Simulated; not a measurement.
## Relaxing TiZn₃

The calculation used DFT PBEsol, scalar-relativistic, plane waves, PAW. Run with 420 eV cutoff, 12×12×12 k-mesh, Gaussian smearing of 0.10 eV, no spin polarisation.

What was changed: relaxed at 50 GPa.

Other phases may be more stable at this pressure.

Command:

```bash
dft run input.yaml --threads 1 --pin off --max-ram 2560MiB --backend cpu --events-out ev --progress --plain --runs-dir out
```

Input:

```yaml
crystal:
  lattice:
    - [3.5666476956, 0.0, 0.0]
    - [0.0, 3.5666476956, 0.0]
    - [0.0, 0.0, 3.5666476956]
  atoms:
    - { symbol: Ti, position: [0.0, 0.0, 0.0] }
    - { symbol: Zn, position: [0.0, 0.5, 0.5] }
    - { symbol: Zn, position: [0.5, 0.0, 0.5] }
    - { symbol: Zn, position: [0.5, 0.5, 0.0] }
basis:
  ecutwfc: 420
kpoints:
  mp_grid: { grid: [12, 12, 12] }
hamiltonian:
  xc: pbesol
scf:
  occupations: { method: gaussian, width: 0.1 }
output:
  forces: true
  stress: true
  eigenvalues: true
relax:
  adjacent_minimum: "off"
  f_tol: 0.008
  max_steps: 50
  cell: { stress_tol: 0.08, p_target: 50.0 }
```

F is the free energy. Steps run on the plane waves of an earlier cell, but the last one, and at times one on the way, on a freshly chosen basis, so a repeated geometry can differ a little in energy. The relaxation lowers the enthalpy F + PV at the target pressure, so F itself can rise.

Steps:

```
step F − F(1) (eV) largest force component (eV/Å) V (Å³/atom) P (GPa)
   1         0.0000                           0.000       11.343    45.71
   2         0.1722                           0.000       11.198    49.66
   3         0.1872                           0.000       11.186    50.01
   4         0.1878                           0.000       11.186    50.01
```

Relaxed structure:

```yaml
crystal:
  lattice:
    - [3.55009, 0.00000, 0.00000]
    - [0.00000, 3.55009, 0.00000]
    - [0.00000, 0.00000, 3.55009]
  atoms:
    - { symbol: Ti, position: [0.00000, 0.00000, 0.00000] }
    - { symbol: Zn, position: [0.00000, 0.50000, 0.50000] }
    - { symbol: Zn, position: [0.50000, 0.00000, 0.50000] }
    - { symbol: Zn, position: [0.50000, 0.50000, 0.00000] }
```

It takes space group Pm-3m (No. 221, cubic). Conventional cell: a = 3.550 Å, b = 3.550 Å, c = 3.550 Å, α = 90.00°, β = 90.00°, γ = 90.00°. Ti (site symmetry m-3m) is surrounded by 12 Zn at 2.51 Å. Zn (site symmetry 4/mmm) has 4 Ti at 2.51 Å and 8 Zn at 2.51 Å as nearest neighbours.

The run converged. The run took 17 s on 1 thread of Intel(R) Xeon(R) Platinum 8488C (Sapphire Rapids), on a shared host, peak memory 0.47 GiB.